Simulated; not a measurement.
**Find the missing element**

Cell vectors (Å):

```
3.1970 0.0000 0.0000
0.0000 3.1970 0.0000
0.0000 0.0000 3.1970
```

```tsv
atom	a	b	c
Li	0.0000	0.0000	0.0000
X	0.5000	0.5000	0.5000
```

All numbers below come from LDA, all-electron LAPW, scalar-relativistic. k mesh 14×14×14, strains of ±0.005, Fermi-Dirac smearing of 0.100 eV.

Elastic constants of a crystal by Kohn-Sham DFT: slopes of the stress over finite engineering strains of the given cell, Voigt indices, Cartesian axes as in the cell vectors.

| index | elastic (GPa) |
| --- | --- |
| 11 | 56.1 |
| 12 | 42.1 |
| 44 | 35.6 |

All X atoms are one element. Which one was computed?

Hg; the crystal is LiHg (Pm-3m).

Limits of these numbers: responses of metals move with mesh and smearing; the softest shear constant rests on one k mesh, and a soft shear can herald a distortion on cooling; no spin-orbit coupling on heavy atoms.

A run of the LDA elastic-constant calculation behind this (2 atoms in its input) took 4 min on one thread of Arm Neoverse V1, with a peak memory of 0.98 GiB. The host was shared, and the program was a development build.
